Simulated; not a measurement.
# CuAu3 (Pm-3m): notebook

One crystal, CuAu3, is run at these levels: PBE; tasks: single point.

Everything below comes from runs of the program. Logs are shortened: lines on timing, memory, paths and dates and some standing lists are left out, and cuts for length are marked.

## (1) Starting point

It takes space group Pm-3m (No. 221, cubic). Conventional cell: a = 3.980 Å, b = 3.980 Å, c = 3.980 Å, α = 90.00°, β = 90.00°, γ = 90.00°. Au (site symmetry 4/mmm) has 8 Au at 2.81 Å and 4 Cu at 2.81 Å as nearest neighbours. Cu (site symmetry m-3m) has 12 Au at 2.81 Å as nearest neighbours.

## (2) Single point, PBE, 14.82 Å³/atom (volume scaled by 0.94)

input.yaml reads:

```yaml
crystal:
  lattice:
    - [3.8987527127, 0.0, 0.0]
    - [0.0, 3.8987527127, 0.0]
    - [0.0, 0.0, 3.8987527127]
  atoms:
    - { symbol: Au, position: [0.5, 0.5, 0.0] }
    - { symbol: Au, position: [0.5, 0.0, 0.5] }
    - { symbol: Au, position: [0.0, 0.5, 0.5] }
    - { symbol: Cu, position: [0.0, 0.0, 0.0] }
kpoints:
  mp_grid: { grid: [7, 7, 7] }
scf:
  occupations: { method: fermi_dirac, width: 0.05 }
hamiltonian:
  xc: pbe
  pseudopotentials: { kind: all_electron, lapw: { basis_error: 0.001 } }
output:
  forces: true
  stress: true
  eigenvalues: true
```

Potentials or basis: all-electron LAPW, scalar-relativistic.

Started as:

```console
> dft run input.yaml --threads 2 --pin off --max-ram 6144MiB --backend cpu --events-out ev --progress --plain --runs-dir out
```

The program printed:

```text
Warning: RAYON_NUM_THREADS=2 ignored (pool sized by the plan → 2); use --threads N
LAPW: plane waves up to 8.502 Å⁻¹, error target 1.0e-3 eV per atom; small_component_spin mean_spin; Cu in spheres of 1.378 Å, 19 of its electrons in bands, Dirac shells []; Au in spheres of 1.378 Å, 43 of its electrons in bands, Dirac shells [] (how accurate: hamiltonian.pseudopotentials.lapw.basis_error, Limitations)
Engine: dft, x86_64-unknown-linux-gnu
Pseudopotentials: kind: all_electron
Pseudopotential: Au, LAPW, valence charge 43, lapw/all_electron/scalar/gaussian/Au, Koelling and Harmon's equation, gaussian nucleus
Pseudopotential: Cu, LAPW, valence charge 19, lapw/all_electron/scalar/gaussian/Cu, Koelling and Harmon's equation, gaussian nucleus
Functional definition: PBE
  parameter kappa = 0.804
  parameter beta = 0.06672455060314922
  exchange = pbe_x(kappa = kappa, mu = beta*pi^2/3)
  correlation = pbe_c(beta = beta)
Crystal: 4 atoms, lattice volume = 59.262 Å³
Basis set: ecut = 275.3957748694504 eV, 619 PW (Γ), exchange–correlation at level 2
Bands: 89, of which v1, the nominal top of the filled ones, is band 74 counted from 1 (73 counted from 0)
Symmetry: 48 space group operations
[... 36 lines left out ...]
  E_closure    = 0.000000  (closes the sum)
  E_atoms      = -1596695.522297  (free atoms, spherical and without spin; not in F)
  Σ components = -1596708.629889   (vs F -1596708.629889, Δ=0.00e0)
  Basis errors (estimates in eV, not in F): energy 1.7e-4 per atom: plane waves 1.5e-4 (1.1e-4 summed), levels above the bands 6.4e-152, relativity 4.7e-8, radial functions 2.6e-5, core shells 6.0e-8; eigenvalues (radial functions only) 8.4e-7; not estimated: angular momenta, meshes, grids; target (lapw.basis_error) 1.0e-3; muffin-tin radii Cu 1.378 Å, Au 1.378 Å
--- Forces (eV/Å), atoms counted from 1 ---
  atom   1  Au    -0.00000000     0.00000000     0.00000000
  atom   2  Au     0.00000000     0.00000000     0.00000000
  atom   3  Au    -0.00000000     0.00000000     0.00000000
  atom   4  Cu     0.00000000    -0.00000000     0.00000000
  max |Σ_I F_I| component: 2.01e-30 eV/Å
--- Stress (GPa, compression-positive) ---
       21.245451       0.000000       0.000000
        0.000000      21.245451       0.000000
        0.000000       0.000000      21.245451
  P = ⅓ Tr σ = 21.2455 GPa (212.455 kbar)
--- Band table (eV; the first three rows and the last of 20) ---
  k-point 0: bands = ["-297.6221", "-297.6221", "-297.6221", "-297.6221", "-297.6221", "-297.6221", "-297.6178", "-297.6178", "-297.6178", "-297.6134", "-297.6134", "-297.6134", "-297.5985", "-297.5985", "-297.5985", "-86.6172", "-80.3669", "-80.3425", "-80.3425", "-53.3759", "-53.3748", "-53.3748", "-53.3723", "-53.3723", "-53.3723", "-53.3616", "-53.3616", "-53.3616", "-53.3614", "-53.3614", "-53.3614", "-53.3593", "-53.3593", "-53.3593", "-53.3588", "-53.3588", "-53.3588", "-53.3521", "-53.3521", "-53.3521", "-44.0144", "-44.0144", "-44.0144", "-31.9441", "-31.9441", "-31.9441", "-31.7697", "-31.7697", "-31.7697", "-31.6903", "-31.6903", "-31.6903", "14.9872", "17.4318", "18.3463", "18.3463", "18.3463", "18.4724", "18.4724", "21.1483", "21.1483", "21.1483", "22.5588", "22.5588", "23.6417", "23.8386", "23.8386", "24.0601", "24.0601", "24.0601", "24.0686", "24.0686", "24.0686", "26.4356", "26.4356", "26.4356", "32.0929", "32.0929", "32.8947", "35.5141", "35.5141", "35.5141", "37.0753", "37.0753", "37.0753", "41.1908", "43.6262", "43.6262", "44.2056"]
  k-point 1: bands = ["-297.6221", "-297.6221", "-297.6221", "-297.6221", "-297.6221", "-297.6221", "-297.6178", "-297.6178", "-297.6178", "-297.6134", "-297.6134", "-297.6134", "-297.5985", "-297.5985", "-297.5985", "-86.6172", "-80.3659", "-80.3435", "-80.3425", "-53.3758", "-53.3749", "-53.3748", "-53.3723", "-53.3723", "-53.3723", "-53.3616", "-53.3616", "-53.3616", "-53.3614", "-53.3614", "-53.3614", "-53.3593", "-53.3592", "-53.3592", "-53.3588", "-53.3588", "-53.3588", "-53.3521", "-53.3521", "-53.3521", "-44.0144", "-44.0144", "-44.0144", "-31.9373", "-31.9373", "-31.9323", "-31.7716", "-31.7716", "-31.7701", "-31.7033", "-31.6953", "-31.6953", "15.2420", "17.5894", "18.4178", "18.4857", "18.4857", "18.5158", "18.6678", "21.0377", "21.1797", "21.1797", "22.3786", "22.5934", "23.2824", "23.2824", "23.4435", "23.7248", "23.7867", "23.8986", "23.8986", "24.0606", "24.0688", "25.1314", "27.3998", "27.3998", "32.0247", "32.1695", "34.1088", "35.5066", "35.5066", "35.6647", "36.2962", "37.1184", "37.1184", "41.3823", "43.5533", "44.5539", "44.8791"]
  k-point 2: bands = ["-297.6221", "-297.6221", "-297.6221", "-297.6221", "-297.6221", "-297.6221", "-297.6178", "-297.6178", "-297.6178", "-297.6134", "-297.6134", "-297.6134", "-297.5985", "-297.5985", "-297.5985", "-86.6172", "-80.3630", "-80.3464", "-80.3424", "-53.3757", "-53.3750", "-53.3748", "-53.3723", "-53.3723", "-53.3723", "-53.3616", "-53.3616", "-53.3616", "-53.3614", "-53.3614", "-53.3614", "-53.3593", "-53.3592", "-53.3592", "-53.3589", "-53.3589", "-53.3588", "-53.3521", "-53.3521", "-53.3521", "-44.0144", "-44.0144", "-44.0144", "-31.9202", "-31.9202", "-31.8988", "-31.7778", "-31.7778", "-31.7710", "-31.7394", "-31.7067", "-31.7067", "15.9618", "17.9953", "18.5825", "18.6028", "18.8929", "18.8929", "19.2003", "20.7663", "21.1681", "21.1681", "21.8843", "22.1920", "22.1920", "22.6371", "22.9219", "22.9491", "23.5146", "23.5146", "23.5492", "23.6739", "24.0617", "24.0693", "29.1301", "29.1301", "31.5762", "31.8588", "34.5870", "34.5870", "35.1510", "35.7025", "37.4546", "38.1837", "38.1837", "41.8335", "43.0422", "43.8683", "44.0636"]
  k-point 19: bands = ["-297.6221", "-297.6221", "-297.6221", "-297.6221", "-297.6221", "-297.6221", "-297.6178", "-297.6178", "-297.6178", "-297.6134", "-297.6134", "-297.6134", "-297.5985", "-297.5985", "-297.5985", "-86.6172", "-80.3514", "-80.3502", "-80.3502", "-53.3752", "-53.3752", "-53.3752", "-53.3729", "-53.3729", "-53.3709", "-53.3621", "-53.3621", "-53.3621", "-53.3610", "-53.3610", "-53.3610", "-53.3594", "-53.3594", "-53.3594", "-53.3586", "-53.3586", "-53.3586", "-53.3527", "-53.3518", "-53.3518", "-44.0145", "-44.0145", "-44.0145", "-32.0350", "-31.8908", "-31.8898", "-31.8898", "-31.7300", "-31.7300", "-31.6874", "-31.6874", "-31.6868", "17.7687", "17.8421", "17.9598", "17.9598", "20.1724", "20.1724", "20.3407", "20.8353", "21.1227", "21.1227", "21.6426", "21.6426", "22.8197", "22.8197", "23.0473", "23.4310", "23.6768", "23.7401", "23.7401", "23.8667", "23.8667", "25.0033", "25.1559", "25.1559", "29.1261", "29.1261", "29.7803", "30.7301", "40.3841", "40.7193", "40.7193", "40.7476", "42.1503", "42.2557", "42.2557", "43.7847", "43.7847"]
```

Run time: 18 s. Hardware: 2 threads of Intel Xeon Platinum 8488C (Sapphire Rapids), shared host; peak memory 0.62 GiB.

Results:

| Item | Value |
| --- | --- |
| Free energy | -1596708.6299 eV |
| Pressure | 21.2 GPa |
| Band gap on the k mesh | none (metal or under the smearing width) |

## (3) Single point, PBE, 15.13 Å³/atom (volume scaled by 0.96)

input.yaml: that of step 2 with these lines changed.

```diff
@@ -2,5 +2,5 @@
   lattice:
-    - [3.8987527127, 0.0, 0.0]
-    - [0.0, 3.8987527127, 0.0]
-    - [0.0, 0.0, 3.8987527127]
+    - [3.9262096223, 0.0, 0.0]
+    - [0.0, 3.9262096223, 0.0]
+    - [0.0, 0.0, 3.9262096223]
   atoms:
```

Potentials or basis: all-electron LAPW, scalar-relativistic.

Started as:

```console
> dft run input.yaml --threads 2 --pin off --max-ram 6144MiB --backend cpu --events-out ev --progress --plain --runs-dir out
```

Wall time 19 s (2 threads of Intel Xeon Platinum 8488C (Sapphire Rapids), shared host); peak memory 0.62 GiB.

Results (log left out):

| Item | Value |
| --- | --- |
| Free energy | -1596708.7767 eV |
| Pressure | 16.2 GPa |
| Band gap on the k mesh | none (metal or under the smearing width) |

## (4) Single point, PBE, 15.45 Å³/atom (volume scaled by 0.98)

input.yaml: that of step 3 with these lines changed.

```diff
@@ -2,5 +2,5 @@
   lattice:
-    - [3.9262096223, 0.0, 0.0]
-    - [0.0, 3.9262096223, 0.0]
-    - [0.0, 0.0, 3.9262096223]
+    - [3.9532877857, 0.0, 0.0]
+    - [0.0, 3.9532877857, 0.0]
+    - [0.0, 0.0, 3.9532877857]
   atoms:
```

Started as:

```console
> dft run input.yaml --threads 2 --pin off --max-ram 6144MiB --backend cpu --events-out ev --progress --plain --runs-dir out
```

Run time: 22 s. Hardware: 2 threads of Intel Xeon Platinum 8488C (Sapphire Rapids), shared host; peak memory 0.59 GiB.

It converged, with:

```
Free energy            : -1596708.8860 eV
Pressure               : 11.7 GPa
Band gap on the k mesh : none (metal or under the smearing width)
```

## (5) Single point, PBE, 15.76 Å³/atom

input.yaml: that of step 4 with these lines changed.

```diff
@@ -2,5 +2,5 @@
   lattice:
-    - [3.9532877857, 0.0, 0.0]
-    - [0.0, 3.9532877857, 0.0]
-    - [0.0, 0.0, 3.9532877857]
+    - [3.98, 0.0, 0.0]
+    - [0.0, 3.98, 0.0]
+    - [0.0, 0.0, 3.98]
   atoms:
```

Started as:

```console
> dft run input.yaml --threads 2 --pin off --max-ram 6144MiB --backend cpu --events-out ev --progress --plain --runs-dir out
```

It took 21 s on 2 threads of Intel Xeon Platinum 8488C (Sapphire Rapids), shared host; peak memory 0.62 GiB.

Results (log left out):

```yaml
Free_energy: -1596708.9622 eV
Pressure: 7.8 GPa
Band_gap_on_the_k_mesh: none (metal or under the smearing width)
```

## (6) Single point, PBE, 16.08 Å³/atom (volume scaled by 1.02)

input.yaml: that of step 5 with these lines changed.

```diff
@@ -2,5 +2,5 @@
   lattice:
-    - [3.98, 0.0, 0.0]
-    - [0.0, 3.98, 0.0]
-    - [0.0, 0.0, 3.98]
+    - [4.006358384, 0.0, 0.0]
+    - [0.0, 4.006358384, 0.0]
+    - [0.0, 0.0, 4.006358384]
   atoms:
```

Potentials or basis: all-electron LAPW, scalar-relativistic.

Started as:

```console
> dft run input.yaml --threads 2 --pin off --max-ram 6144MiB --backend cpu --events-out ev --progress --plain --runs-dir out
```

Run time: 17 s. Hardware: 2 threads of Intel Xeon Platinum 8488C (Sapphire Rapids), shared host; peak memory 0.62 GiB.

The run converged. Its results:

```yaml
Free_energy: -1596709.0093 eV
Pressure: 4.3 GPa
Band_gap_on_the_k_mesh: none (metal or under the smearing width)
```

## (7) Single point, PBE, 16.39 Å³/atom (volume scaled by 1.04)

input.yaml: that of step 6 with these lines changed.

```diff
@@ -2,5 +2,5 @@
   lattice:
-    - [4.006358384, 0.0, 0.0]
-    - [0.0, 4.006358384, 0.0]
-    - [0.0, 0.0, 4.006358384]
+    - [4.0323744272, 0.0, 0.0]
+    - [0.0, 4.0323744272, 0.0]
+    - [0.0, 0.0, 4.0323744272]
   atoms:
```

Started as:

```console
> dft run input.yaml --threads 2 --pin off --max-ram 6144MiB --backend cpu --events-out ev --progress --plain --runs-dir out
```

Run time: 15 s. Hardware: 2 threads of Intel Xeon Platinum 8488C (Sapphire Rapids), shared host; peak memory 0.62 GiB.

It converged, with:

```
Free energy            : -1596709.0309 eV
Pressure               : 1.3 GPa
Band gap on the k mesh : none (metal or under the smearing width)
```

## (8) Single point, PBE, 16.71 Å³/atom (volume scaled by 1.06)

input.yaml: that of step 7 with these lines changed.

```diff
@@ -2,5 +2,5 @@
   lattice:
-    - [4.0323744272, 0.0, 0.0]
-    - [0.0, 4.0323744272, 0.0]
-    - [0.0, 0.0, 4.0323744272]
+    - [4.0580590332, 0.0, 0.0]
+    - [0.0, 4.0580590332, 0.0]
+    - [0.0, 0.0, 4.0580590332]
   atoms:
```

Started as:

```console
> dft run input.yaml --threads 2 --pin off --max-ram 6144MiB --backend cpu --events-out ev --progress --plain --runs-dir out
```

Wall time 16 s (2 threads of Intel Xeon Platinum 8488C (Sapphire Rapids), shared host); peak memory 0.62 GiB.

Results (log left out):

| Quantity | Value |
| --- | --- |
| Free energy | -1596709.0301 eV |
| Pressure | -1.4 GPa |
| Band gap on the k mesh | none (metal or under the smearing width) |

## (9) The reference run

An earlier run on the cell as given: functional PBE; potentials or basis all-electron LAPW, scalar-relativistic; cutoff 263 eV (chosen from the basis error); basis error allowed 0.001 eV/atom; k mesh 7 × 7 × 7; occupations fermi-dirac, width 0.05 eV; no spin polarisation.

- Pressure: 7.8 GPa
- Band gap on the k mesh: none (metal or under the smearing width)
